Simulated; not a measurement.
Input and command of a plane-wave DFT calculation:

```yaml
crystal:
  lattice:
    - [1.6960359573, 0.9407783568, 8.3613499081]
    - [-1.7196336769, 0.894485199, 8.3715482011]
    - [-0.0518899104, -2.0201858002, 8.3880847811]
  atoms:
    - { symbol: Hf, position: [0.2206725333, 0.272484468, 0.1975219861] }
    - { symbol: Hf, position: [0.7677747184, 0.7476441764, 0.8242389728] }
    - { symbol: Hf, position: [-0.0297712896, 0.0413129999, -0.0028797922] }
    - { symbol: "N", position: [0.6796177533, 0.5810130263, 0.6123980264] }
    - { symbol: "N", position: [0.8741186866, 0.8634055478, 0.8805946567] }
    - { symbol: "N", position: [0.146315847, 0.1251983676, 0.1253590414] }
    - { symbol: "N", position: [0.3284796287, 0.3630540207, 0.4160393736] }
basis:
  ecutwfc: 600
kpoints:
  mp_grid: { grid: [8, 8, 8] }
hamiltonian:
  xc: pbe
scf:
  occupations: { method: gaussian, width: 0.02 }
output:
  forces: true
  stress: true
  eigenvalues: true
```

```bash
dft run input.yaml --threads 2 --pin off --max-ram 5120MiB --backend cpu --events-out ev --progress --plain --runs-dir out
```

Processor: Intel(R) Xeon(R) Processor @ 2.50GHz (Skylake/Cascade Lake), 2 threads, on a host shared with other jobs.

Task: Estimate time, memory and problem size.

Result: About 2.7 min on 2 threads of Intel(R) Xeon(R) Processor @ 2.50GHz (Skylake/Cascade Lake), on a shared host, peak memory 1.5 GiB. It solves 59 bands at 260 k points (the mesh reduced by symmetry) with about 2795 plane waves, in 9 SCF iterations.
